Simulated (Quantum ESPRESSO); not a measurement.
# BAs (F-43m): phonons against volume, part 4 of 8

Wanted: mode Grüneisen parameters of BAs and a free-energy fit over volumes.

Measurements to reproduce:
- volume expansion coefficient 11.55 1e-6/K near room temperature (given in “Basic Physical Properties of Cubic Boron Arsenide (three times its linear coefficient)”, 2019, arxiv:1911.11281)
- volume expansion coefficient 10.8 1e-6/K near room temperature (given in “Thermal expansion coefficients of high thermal conducting BAs and BP materials (three times its linear coefficient)”, 2019, arxiv:1906.04101)

Quantum ESPRESSO 7.5; DFT LDA, scalar-relativistic, plane waves, GBRV ultrasoft pseudopotentials.

So far. Step 3 (Relaxation): After the last step pw.x solved the final cell once more on a basis chosen for it, which moves the energy without moving the atoms. Step 4 (Self-consistent run): On a basis chosen for the relaxed cell the pressure is -0.050 GPa, small enough for phonons.

## (5) Born charges and dielectric tensor

In a polar crystal the Born charges and ε∞ give the long-range dipole term that a finite supercell misses. They are those of this k-mesh and were not tested on a denser one; where the gap is small they converge slowly, and the LO modes with them.

The input, ph.in:

```
phonons
&INPUTPH
  prefix = 'x'
  outdir = './tmp'
  fildyn = 'x.dyn'
  tr2_ph = 1.0d-18
  epsil  = .true.
/
0.000000000 0.000000000 0.000000000
```

The input, scf.in:

```
&CONTROL
  calculation = 'scf'
  prefix      = 'x'
  outdir      = './tmp'
  pseudo_dir  = './pseudo'
  tprnfor     = .true.
  tstress     = .true.
/
&SYSTEM
  ibrav       = 0
  nat         = 2
  ntyp        = 2
  ecutwfc     = 40.0
  ecutrho     = 240.0
  occupations = 'fixed'
  nbnd        = 6
/
&ELECTRONS
  conv_thr         = 1.0d-12
  mixing_beta      = 0.7
  electron_maxstep = 100
/
ATOMIC_SPECIES
 B      10.8100  B.upf
 As     74.9216  As.upf
CELL_PARAMETERS angstrom
     0.000000000    2.374283757    2.374283757
     2.374283757    0.000000000    2.374283757
     2.374283757    2.374283757    0.000000000
ATOMIC_POSITIONS crystal
 B      0.000000000   0.000000000   0.000000000
 As     0.250000000   0.250000000   0.250000000
K_POINTS automatic
 8 8 8 0 0 0
```

On the command line:

```bash
$ OMP_NUM_THREADS=1 mpirun -n 8 ph.x -nk 8 -in ph.in > ph.out
```

The log of the run:

```text
[banner, memory and clock lines left out]
Program PHONON v.7.5

     ./tmp/x.save/

     IMPORTANT: XC functional enforced from input :
     Exchange-correlation= PZ
                           (   1   1   0   0   0   0   0)
     Any further DFT definition will be discarded
     Please, verify this is what you really want

     G-vector sticks info

     Reading collected, re-writing distributed wavefunctions in ./tmp/

     Number and degeneracy of irreps per q-point
       N         xq(1)         xq(2)         xq(3)   N irreps
       1   0.000000000   0.000000000   0.000000000       2
        3   3

     Calculation of q =    0.0000000   0.0000000   0.0000000

     phonons

     bravais-lattice index     =            0
     lattice parameter (alat)  =       6.3452  a.u.
     unit-cell volume          =     180.6444 (a.u.)^3
     number of atoms/cell      =            2
     number of atomic types    =            2
     kinetic-energy cut-off    =      40.0000  Ry
     charge density cut-off    =     240.0000  Ry
     convergence threshold     =      1.0E-18
     beta                      =       0.7000
     number of iterations used =            4
     Exchange-correlation= PZ
                           (   1   1   0   0   0   0   0)

     celldm(1)=    6.34522  celldm(2)=    0.00000  celldm(3)=    0.00000
     celldm(4)=    0.00000  celldm(5)=    0.00000  celldm(6)=    0.00000

     crystal axes: (cart. coord. in units of alat)
               a(1) = (  0.0000  0.7071  0.7071 )
               a(2) = (  0.7071  0.0000  0.7071 )
               a(3) = (  0.7071  0.7071  0.0000 )

     reciprocal axes: (cart. coord. in units 2 pi/alat)
               b(1) = ( -0.7071  0.7071  0.7071 )
               b(2) = (  0.7071 -0.7071  0.7071 )
               b(3) = (  0.7071  0.7071 -0.7071 )

     Atoms inside the unit cell:

     Cartesian axes

     site n.  atom      mass           positions (alat units)
        1  B      10.8100   tau(    1) = (    0.00000    0.00000    0.00000  )
        2  As     74.9216   tau(    2) = (    0.35355    0.35355    0.35355  )

     Computing dynamical matrix for
                    q = (   0.0000000   0.0000000   0.0000000 )

     25 Sym.Ops. (with q -> -q+G )

     G cutoff =  244.7623  (  11311 G-vectors)     FFT grid: ( 32, 32, 32)
     G cutoff =  163.1748  (   6183 G-vectors)  smooth grid: ( 25, 25, 25)
     number of k points=    29
                       cart. coord. in units 2pi/alat
        k(    1) = (   0.0000000   0.0000000   0.0000000), wk =   0.0039062
        k(    2) = (   0.0883883   0.0883883  -0.0883883), wk =   0.0312500
        k(    3) = (   0.1767767   0.1767767  -0.1767767), wk =   0.0312500
        k(    4) = (   0.2651650   0.2651650  -0.2651650), wk =   0.0312500
        k(    5) = (  -0.3535534  -0.3535534   0.3535534), wk =   0.0156250
        k(    6) = (   0.1767767   0.0000000   0.0000000), wk =   0.0234375
        k(    7) = (   0.2651650   0.0883883  -0.0883883), wk =   0.0937500
        k(    8) = (   0.3535534   0.1767767  -0.1767767), wk =   0.0937500
        k(    9) = (  -0.2651650  -0.4419417   0.4419417), wk =   0.0937500
        k(   10) = (  -0.1767767  -0.3535534   0.3535534), wk =   0.0937500
        k(   11) = (  -0.0883883  -0.2651650   0.2651650), wk =   0.0937500
        k(   12) = (   0.0000000  -0.1767767   0.1767767), wk =   0.0468750
        k(   13) = (   0.3535534   0.0000000   0.0000000), wk =   0.0234375
        k(   14) = (   0.4419417   0.0883883  -0.0883883), wk =   0.0937500
        k(   15) = (  -0.1767767  -0.5303301   0.5303301), wk =   0.0937500
        k(   16) = (  -0.0883883  -0.4419417   0.4419417), wk =   0.0937500
[...]
k(   22) = (   0.3535534   0.1767767   0.0000000), wk =   0.0937500
        k(   23) = (  -0.2651650  -0.4419417   0.6187184), wk =   0.1875000
        k(   24) = (  -0.1767767  -0.3535534   0.5303301), wk =   0.0937500
        k(   25) = (  -0.1767767  -0.5303301   0.7071068), wk =   0.0937500
        k(   26) = (  -0.0883883  -0.4419417   0.6187184), wk =   0.1875000
        k(   27) = (   0.0000000  -0.3535534   0.5303301), wk =   0.0937500
        k(   28) = (  -0.7071068   0.1767767  -0.0000000), wk =   0.0468750
        k(   29) = (  -0.7071068   0.3535534   0.0000000), wk =   0.0234375

     PseudoPot. # 1 for B  read from file:
     ./pseudo/B.upf
     Pseudo is Ultrasoft + core correction, Zval =  3.0
     Using radial grid of  781 points,  4 beta functions with:
                l(1) =   0
                l(2) =   0
                l(3) =   1
                l(4) =   1
     Q(r) pseudized with  8 coefficients,  rinner =    1.100   1.100   1.100

     PseudoPot. # 2 for As read from file:
     ./pseudo/As.upf
     Pseudo is Ultrasoft + core correction, Zval =  5.0
     Using radial grid of  875 points,  6 beta functions with:
                l(1) =   0
                l(2) =   0
                l(3) =   1
                l(4) =   1
                l(5) =   2
                l(6) =   2
     Q(r) pseudized with  8 coefficients,  rinner =    1.300   1.300   1.300
                                                       1.300   1.300

     Mode symmetry, T_d (-43m)  point group:

     Electric field:
     Dielectric constant
     Born effective charges as d Force / d E

     Atomic displacements:
     There are    2 irreducible representations

     Representation     1      3 modes -  To be done

     Representation     2      3 modes -  To be done

     Alpha used in Ewald sum =   2.5000

     Electric Fields Calculation

      thresh= 1.000E-02 alpha_mix =  0.700 |ddv_scf|^2 =  1.532E-07

      thresh= 3.914E-05 alpha_mix =  0.700 |ddv_scf|^2 =  2.077E-09

      thresh= 4.558E-06 alpha_mix =  0.700 |ddv_scf|^2 =  9.273E-11

      thresh= 9.629E-07 alpha_mix =  0.700 |ddv_scf|^2 =  3.195E-13

      thresh= 5.652E-08 alpha_mix =  0.700 |ddv_scf|^2 =  1.339E-14

      thresh= 1.157E-08 alpha_mix =  0.700 |ddv_scf|^2 =  2.481E-17

      thresh= 4.981E-10 alpha_mix =  0.700 |ddv_scf|^2 =  3.202E-19

     End of electric fields calculation

          Dielectric constant in cartesian axis

          (      10.087558370      -0.000000000      -0.000000000 )
          (      -0.000000000      10.087558370      -0.000000000 )
          (      -0.000000000      -0.000000000      10.087558370 )

          Effective charges (d Force / dE) in cartesian axis without acoustic sum rule applied (asr)

           atom    1  B     Mean Z*:       -0.56766
      Ex  (       -0.56766        0.00000       -0.00000 )
      Ey  (        0.00000       -0.56766       -0.00000 )
      Ez  (        0.00000       -0.00000       -0.56766 )
           atom    2  As    Mean Z*:        0.48173
      Ex  (        0.48173       -0.00000        0.00000 )
      Ey  (       -0.00000        0.48173        0.00000 )
      Ez  (       -0.00000        0.00000        0.48173 )

          Effective charges Sum: Mean:       -0.08593
             -0.08593        0.00000       -0.00000
              0.00000       -0.08593        0.00000
             -0.00000       -0.00000       -0.08593

          Effective charges (d Force / dE) in cartesian axis with asr applied:
           atom    1  B     Mean Z*:       -0.52470
      E*x (       -0.52470        0.00000       -0.00000 )
      E*y (        0.00000       -0.52470       -0.00000 )
      E*z (        0.00000       -0.00000       -0.52470 )
           atom    2  As    Mean Z*:        0.52470
      E*x (        0.52470       -0.00000        0.00000 )
      E*y (       -0.00000        0.52470        0.00000 )
      E*z (       -0.00000        0.00000        0.52470 )

     Representation #   1 modes #   1   2   3

     Self-consistent Calculation

      thresh= 1.000E-02 alpha_mix =  0.700 |ddv_scf|^2 =  9.889E-08

      thresh= 3.145E-05 alpha_mix =  0.700 |ddv_scf|^2 =  6.763E-09

      thresh= 8.224E-06 alpha_mix =  0.700 |ddv_scf|^2 =  1.439E-11

      thresh= 3.793E-07 alpha_mix =  0.700 |ddv_scf|^2 =  5.635E-13

      thresh= 7.507E-08 alpha_mix =  0.700 |ddv_scf|^2 =  1.516E-15

      thresh= 3.894E-09 alpha_mix =  0.700 |ddv_scf|^2 =  1.190E-17

      thresh= 3.450E-10 alpha_mix =  0.700 |ddv_scf|^2 =  6.508E-19

     End of self-consistent calculation

     Convergence has been achieved

     Representation #   2 modes #   4   5   6

     Self-consistent Calculation

      thresh= 1.000E-02 alpha_mix =  0.700 |ddv_scf|^2 =  5.517E-08

      thresh= 2.349E-05 alpha_mix =  0.700 |ddv_scf|^2 =  9.243E-10

      thresh= 3.040E-06 alpha_mix =  0.700 |ddv_scf|^2 =  7.019E-11

      thresh= 8.378E-07 alpha_mix =  0.700 |ddv_scf|^2 =  1.535E-13

      thresh= 3.918E-08 alpha_mix =  0.700 |ddv_scf|^2 =  3.183E-15

      thresh= 5.642E-09 alpha_mix =  0.700 |ddv_scf|^2 =  1.688E-17

      thresh= 4.109E-10 alpha_mix =  0.700 |ddv_scf|^2 =  9.188E-19

     End of self-consistent calculation

     Convergence has been achieved

     Number of q in the star =    1
     List of q in the star:
          1   0.000000000   0.000000000   0.000000000

          Dielectric constant in cartesian axis

          (      10.087558370      -0.000000000      -0.000000000 )
          (      -0.000000000      10.087558370      -0.000000000 )
          (      -0.000000000      -0.000000000      10.087558370 )

          Effective charges (d Force / dE) in cartesian axis without acoustic sum rule applied (asr)

           atom    1  B     Mean Z*:       -0.56766
      Ex  (       -0.56766        0.00000       -0.00000 )
      Ey  (        0.00000       -0.56766       -0.00000 )
      Ez  (        0.00000       -0.00000       -0.56766 )
           atom    2  As    Mean Z*:        0.48173
      Ex  (        0.48173       -0.00000        0.00000 )
      Ey  (       -0.00000        0.48173        0.00000 )
      Ez  (       -0.00000        0.00000        0.48173 )

          Effective charges Sum: Mean:       -0.08593
             -0.08593        0.00000       -0.00000
              0.00000       -0.08593        0.00000
             -0.00000       -0.00000       -0.08593

          Effective charges (d Force / dE) in cartesian axis with asr applied:
           atom    1  B     Mean Z*:       -0.52470
      E*x (       -0.52470        0.00000       -0.00000 )
      E*y (        0.00000       -0.52470       -0.00000 )
      E*z (        0.00000       -0.00000       -0.52470 )
           atom    2  As    Mean Z*:        0.52470
      E*x (        0.52470       -0.00000        0.00000 )
      E*y (       -0.00000        0.52470        0.00000 )
      E*z (       -0.00000        0.00000        0.52470 )

     Diagonalizing the dynamical matrix

     q = (    0.000000000   0.000000000   0.000000000 )

 **************************************************************************
     freq (    1) =      -0.250415 [THz] =      -8.352936 [cm-1]
     freq (    2) =      -0.250415 [THz] =      -8.352936 [cm-1]
     freq (    3) =      -0.250415 [THz] =      -8.352936 [cm-1]
     freq (    4) =      21.041699 [THz] =     701.875533 [cm-1]
     freq (    5) =      21.041699 [THz] =     701.875533 [cm-1]
     freq (    6) =      21.041699 [THz] =     701.875533 [cm-1]
 **************************************************************************

     Mode symmetry, T_d (-43m)  point group:

     freq (   1-   3) =         -8.4  [cm-1]   --> T_2  G_15 P_4   I+R
     freq (   4-   6) =        701.9  [cm-1]   --> T_2  G_15 P_4   I+R
```

Run time: 10 s. Hardware: 8 MPI ranks of Arm Neoverse V1, shared host; 83 s of CPU time.

This step gave:

```
Γ frequencies : -8.35, -8.35, -8.35, 701.9, 701.9, 701.9 cm⁻¹ (negative: imaginary)
Γ symmetry    : T_2 G_15 P_4 I+R, T_2 G_15 P_4 I+R, T_2 G_15 P_4 I+R, T_2 G_15 P_4 I+R, T_2 G_15 P_4 I+R, T_2 G_15 P_4 I+R
```

ε∞:

```
10.09  0.00  0.00
 0.00 10.09  0.00
 0.00  0.00 10.09
```

Born charge (rows field, columns displacement), before the sum rule (e), principal values of the symmetric part by kind of site:

| atom | atoms with these values | low | middle | high | mean |
| --- | --- | --- | --- | --- | --- |
| B1 | 1 | -0.5677 | -0.5677 | -0.5677 | -0.5677 |
| As2 | 1 | 0.4817 | 0.4817 | 0.4817 | 0.4817 |

In full for B1:

```
-0.5677  0.0000  0.0000
 0.0000 -0.5677  0.0000
 0.0000  0.0000 -0.5677
```

The Born charges sum to zero within 0.086 e; the rest is removed before use. Acoustic frequencies in this log differ from zero by the error of the sum rule, which ph.x does not impose.

(Part 4 of 8 ends here.)

[Logs are printed without paths, hosts, clocks, repeated set-up lines and the standing remarks that a program may print on its own settings, such as how far it seeks lower states.]

[Hosts, paths, dates, database ids (printed as entryN), source tags and the programs' standing remarks are cut or masked in the printed files.]

[A step with changed settings may run another functional than the one named; its input shows which.]

[Of the runs on displaced cells, only some may be shown.]
